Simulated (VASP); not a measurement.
SnS2 (Berndtite-2T), 3 atoms in the cell. Symmetry: P-3m1, No. 164, trigonal system. Conventional cell: a = 3.639 Å, b = 3.639 Å, c = 5.868 Å, α = 90.00°, β = 90.00°, γ = 120.00°. Sn (site symmetry -3m) has 6 S at 2.56 Å as nearest neighbours. S (site symmetry 3m) is surrounded by 3 Sn at 2.56 Å. 

| Item | Value |
| --- | --- |
| Program | VASP 6.6.1 |
| Task | relaxation of cell and atoms |
| Functional | PBEsol |
| Dispersion | D3 |
| Potentials or basis | VASP PAW PBE potentials, release 64 (Sn_d, S) |
| Cutoff | 600 eV |
| k mesh | 6 × 6 × 4 |
| Occupations | gaussian, width 0.05 eV |
| Spin | spin-orbit coupling, no magnetisation |
| Further INCAR settings | ALGO = Normal; EDIFF = 1e-07; IBRION = 2; EDIFFG = -0.01; NSW = 40; ISIF = 3 |

Potentials or basis: VASP PAW PBE potentials, release 64 (Sn_d, S).

The run is started by

```bash
$ cat potpaw_PBE.64/Sn_d/POTCAR potpaw_PBE.64/S/POTCAR > POTCAR
$ mpirun -np 1 vasp_ncl > vasp.out
```

Hardware: 1 thread of Intel(R) Xeon(R) Platinum 8559C (Emerald Rapids) (shared host).

Question: Estimate the wall time of this run.

Answer: Run time: 23 min on 1 thread of Intel(R) Xeon(R) Platinum 8559C (Emerald Rapids), with other jobs on the host, peak memory 0.45 GiB. Counts: scf iterations 119, k points 24, ion steps 13.
